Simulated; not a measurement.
# RhGe (Pnma): equation of state

One table from this session's results is given with a row withheld; the runs are named, their logs left out.

Method: DFT PBE, scalar-relativistic, plane waves, PAW.

### The system as given

Symmetry: Pnma, No. 62, orthorhombic system. The conventional cell has a = 5.706 Å, b = 3.351 Å, c = 6.476 Å, α = 90.00°, β = 90.00°, γ = 90.00°. Ge (site symmetry m) is surrounded by 6 Rh at 2.49 to 2.58 Å. Rh (site symmetry m) is surrounded by 6 Ge at 2.49 to 2.58 Å.

Structure file:

```
CELL_PARAMETERS angstrom
5.70570 0.00000 0.00000
0.00000 3.35149 0.00000
0.00000 0.00000 6.47577
ATOMIC_POSITIONS crystal
Ge 0.80708 0.75000 0.56632
Ge 0.19292 0.25000 0.43368
Ge 0.69292 0.25000 0.06632
Ge 0.30708 0.75000 0.93368
Rh 0.99490 0.75000 0.20307
Rh 0.00510 0.25000 0.79693
Rh 0.50510 0.25000 0.70307
Rh 0.49490 0.75000 0.29693
```

This cell comes from an earlier session at PBE: 15.479 Å³/atom at 0.01 GPa, on a 6×10×6 mesh.

Volume factors to run: 0.980, 1.020, 0.960, 1.040.

Set-up of the first run:

Contents of input.yaml:

```yaml
crystal:
  lattice:
    - [5.6674086601, 0.0, 0.0]
    - [0.0, 3.3289921273, 0.0]
    - [0.0, 0.0, 6.4323044098]
  atoms:
    - { symbol: Ge, position: [0.8070829537, 0.75, 0.5663189033] }
    - { symbol: Ge, position: [0.1929170463, 0.25, 0.4336810967] }
    - { symbol: Ge, position: [0.6929170463, 0.25, 0.0663189033] }
    - { symbol: Ge, position: [0.3070829537, 0.75, 0.9336810967] }
    - { symbol: Rh, position: [0.9949011719, 0.75, 0.2030659477] }
    - { symbol: Rh, position: [0.0050988281, 0.25, 0.7969340523] }
    - { symbol: Rh, position: [0.5050988281, 0.25, 0.7030659477] }
    - { symbol: Rh, position: [0.4949011719, 0.75, 0.2969340523] }
basis:
  ecutwfc: 420
  ecutrho_ratio: 4
kpoints:
  mp_grid: { grid: [6, 10, 6] }
hamiltonian:
  xc: pbe
scf:
  occupations: { method: gaussian, width: 0.05 }
output:
  forces: true
  stress: true
  eigenvalues: true
relax:
  f_tol: 0.01
  max_steps: 40
  cell: { stress_tol: 0.1, fix: [volume] }
```

Run with:

```bash
$ dft run input.yaml --threads 4 --pin off --max-ram 10240MiB --backend cpu --events-out ev --progress --plain --runs-dir out
```

Steps of the session up to this table: Scaling the volume by 0.980; Volume × 1.020; At 0.960 of the relaxed volume; At 1.040 of the relaxed volume.

One table of the session follows, with a row left open; its other results are not shown here.

It belongs to the step «The fit». 

```
volume (Å³/atom)  energy (meV/atom)  pressure (GPa)
          14.860              12.96            6.84
          15.170                  ?               ?
          15.479               0.00            0.01
          15.789               2.84           -2.90
          16.098              10.94           -5.44
```

**Question.** Estimate the row for volume (Å³/atom) = 15.170.

Worked estimate for «energy (meV/atom)». A straight line through the neighbours (14.860, 12.96) and (15.479, 0.00) gives 12.96 + (0.00 − 12.96) × (15.170 − 14.860) / (15.479 − 14.860) = 6.47; a parabola fitted to 3 rows on both sides gives 3.37.

**Answer.** energy (meV/atom): 3.15; pressure (GPa): 3.30. In «energy (meV/atom)» the line misses by +3.32 and the parabola by +0.22.

Wall times with 8 atoms in the input, where recorded: PBE fixed-volume relaxation (4 runs), 61 to 77 s each; PBE single point, 83 s. They ran on 4 threads of Arm Neoverse V2. This isn't a like-for-like benchmark. The hosts were shared with other jobs. The program was a development build.
